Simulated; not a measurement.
**AlGaAs2: an axial (c/a) deformation path**

The task here is to estimate one member of a computed series from the others.

Program: an electronic-structure code. Level of theory: DFT PBEsol, scalar-relativistic, plane waves, PAW. These are calculated values, not measurements.

## The starting structure

The structure is trigonal, space group R3m (No. 160). The conventional cell has a = 4.011 Å, b = 4.011 Å, c = 19.638 Å, α = 90.00°, β = 90.00°, γ = 120.00°. Al (site symmetry 3m) is surrounded by 4 As at 2.45 to 2.46 Å. Ga (site symmetry 3m) has 4 As at 2.46 Å in its first shell of neighbours. As (site symmetry 3m) has 1 Al at 2.46 Å and 3 Ga at 2.46 Å in its first shell of neighbours. As (site symmetry 3m) is surrounded by 3 Al at 2.45 Å and 1 Ga at 2.46 Å.

Coordinates:

```cif
data_structure
_symmetry_space_group_name_H-M 'P 1'
_symmetry_Int_Tables_number 1
_cell_length_a 6.9435
_cell_length_b 6.9435
_cell_length_c 6.9435
_cell_angle_alpha 33.579
_cell_angle_beta 33.579
_cell_angle_gamma 33.579
_cell_volume 91.22
loop_
_atom_site_label
_atom_site_type_symbol
_atom_site_fract_x
_atom_site_fract_y
_atom_site_fract_z
_atom_site_occupancy
Al1 Al 0.99976 0.99976 0.99976 1
Ga1 Ga 0.50013 0.50013 0.50013 1
As1 As 0.12484 0.12484 0.12484 1
As2 As 0.62527 0.62527 0.62527 1
```

It goes back to an entry of the Materials Project, which need not be the stable form.

No relaxation comes first: the listed cell is the starting point.

## Zero of energy

The reference gives a free energy of -13895.2903 eV, pressure -0.13 GPa, largest force 0.039 eV/Å and gap on the mesh 0.81 eV. It was computed beforehand with the settings of the runs below.

The first run:

At fixed volume and fractional coordinates, lengths along (0.000, 0.000, 1.000) are scaled against those across it; ρ is that ratio over its starting value.

input.yaml reads:

```yaml
crystal:
  lattice:
    - [2.1173109736, 1.2224300605, 5.8737286245]
    - [-2.1173109736, 1.2224300605, 5.8737286245]
    - [0.0, -2.4448601211, 5.8737286245]
  atoms:
    - { symbol: Al, position: [0.99975888, 0.99975888, 0.99975888] }
    - { symbol: Ga, position: [0.50012895, 0.50012895, 0.50012895] }
    - { symbol: As, position: [0.12484424, 0.12484424, 0.12484424] }
    - { symbol: As, position: [0.62526893, 0.62526893, 0.62526893] }
basis:
  ecutwfc: 420
kpoints:
  mp_grid: { grid: [12, 12, 12] }
hamiltonian:
  xc: pbesol
scf:
  occupations: { method: gaussian, width: 0.05 }
output:
  forces: true
  stress: true
  eigenvalues: true
```

Command:

```bash
$ dft run input.yaml --threads 1 --pin off --max-ram 2560MiB --backend cpu --events-out ev --progress --plain --runs-dir out
```

Among the steps run: Point ρ = 0.850; Point ρ = 1.200; ρ = 0.920; ρ = 1.100; Point ρ = 0.960; ρ = 1.050; ρ = 0.800; Point ρ = 1.300.

One of the session's tables, all rows but one given; the rest of the session is left out.

| ρ | ΔE (meV/atom) | pressure (GPa) | gap on the mesh (eV) |
| --- | --- | --- | --- |
| 0.800 | 433.1 | 6.4 | 0.10 |
| 0.850 | 217.7 | 3.2 | 0.10 |
| 0.920 | 53.5 | 0.7 | 0.38 |
| 0.960 | ? | ? | ? |
| 1.000 | 0.0 | -0.1 | 0.81 |
| 1.050 | 15.8 | 0.1 | 0.81 |
| 1.100 | 58.4 | 0.8 | 0.63 |
| 1.200 | 198.4 | 3.2 | 0.00 |
| 1.300 | 381.3 | 6.1 | 0.00 |

**Question.** Estimate the row for ρ = 0.960.

Worked estimate for «ΔE (meV/atom)». A straight line through the neighbours (0.920, 53.5) and (1.000, 0.0) gives 53.5 + (0.0 − 53.5) × (0.960 − 0.920) / (1.000 − 0.920) = 26.8; a parabola fitted to 4 rows on both sides gives 10.6.

**Answer.** ΔE (meV/atom): 12.4; pressure (GPa): 0.1; gap on the mesh (eV): 0.61. In «ΔE (meV/atom)» the line misses by +14.4 and the parabola by -1.8.

Where the gap reads zero, the mesh chosen for the insulator is on the coarse side.

Cost: 9 of the runs behind this (PBEsol single point; inputs of 4 atoms) took 27 to 40 s of wall time each (median 29 s), on one thread of Intel Xeon Platinum 8488C (Sapphire Rapids). The hosts were shared with other jobs. The program was a development build.
